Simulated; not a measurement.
## LaC2

The computed numbers are results of HSE06, scalar-relativistic (no spin polarisation) in a plane-wave PAW code at 420 eV, 8×8×8 k-mesh, Gaussian smearing of 0.05 eV. The datasets are the program's generated set soft_2.

```
C La
1.0
    -2.00132    2.42248    2.70388
     2.00132   -2.42248    2.70388
     2.00132    2.42248   -2.70388
C La
2 1
Direct
  0.63224 0.50000 0.13224
  0.36776 0.50000 0.86776
  0.00000 0.00000 0.00000
```

The chain of runs began from a structure of the Materials Project database, expanded in volume; all values here are this work's own. Such entries can be computed or ordered models and not known phases.

The volume is at zero pressure for this level.

The cell has space group Immm (read at 0.01 Å). In it the stress is 0.13, 0.15, 0.17, 0.00, 0.00, 0.00 GPa and the largest force component 0.003 eV/Å. Each change below starts from this cell, without further relaxation. Stress is in GPa, positive in compression, in the order xx, yy, zz, yz, xz, xy; energies are counted from the cell above and are free energies with the smearing's entropy, which match forces and stress in a metal.

Q: What happens when atom 2 (C) is moved by 0.05 Å along y?

A: The energy changes by 94.2 meV per cell, and the force on it along the shift is -3.949 eV/Å (−F/u = 78.98 eV/Å²). Stress: -0.94, 13.75, 0.75, 0.00, 0.00, 0.00.
```tsv
atom	Fx (eV/Å)	Fy	Fz
C1	0.000	3.798	0.000
C2	0.000	-3.949	0.000
La3	0.000	0.151	0.000
```
In a harmonic crystal the energy would rise by −½F·u = ½ × 78.98 × 0.05² eV = 98.7 meV, close to the run's value; the rest is anharmonic or numerical.

Q: What stress follows from an engineering strain of 2 % in yz, atoms carried along?

A: 0.13, 0.12, 0.21, -1.01, 0.00, 0.00 GPa; the energy changes by 3.3 meV per cell.
```tsv
atom	Fx (eV/Å)	Fy	Fz
C1	0.000	-0.002	-0.059
C2	0.000	0.002	0.059
La3	0.000	0.000	0.000
```
The change of the stress over the strain gives a clamped-atom stiffness of about 51 GPa for this component.

For elements this heavy, spin–orbit coupling would shift levels and gaps; it isn't included here. The cell is a metal with an odd number of electrons, and spin polarisation wasn't tried. Pressures of hybrids are less tightly converged. For a metal under a hybrid functional this mesh is coarse.

Cost: 3 timed runs behind this (HSE06 single point; inputs of 3 atoms) took 74 s to 6.7 min of wall time each, on 4 threads of Arm Neoverse V2. Launch command: `dft run input.yaml --threads 4 --pin off --max-ram 8192MiB --backend cpu --events-out ev --progress --plain --runs-dir out`. The hosts were shared, and the program was a development build.
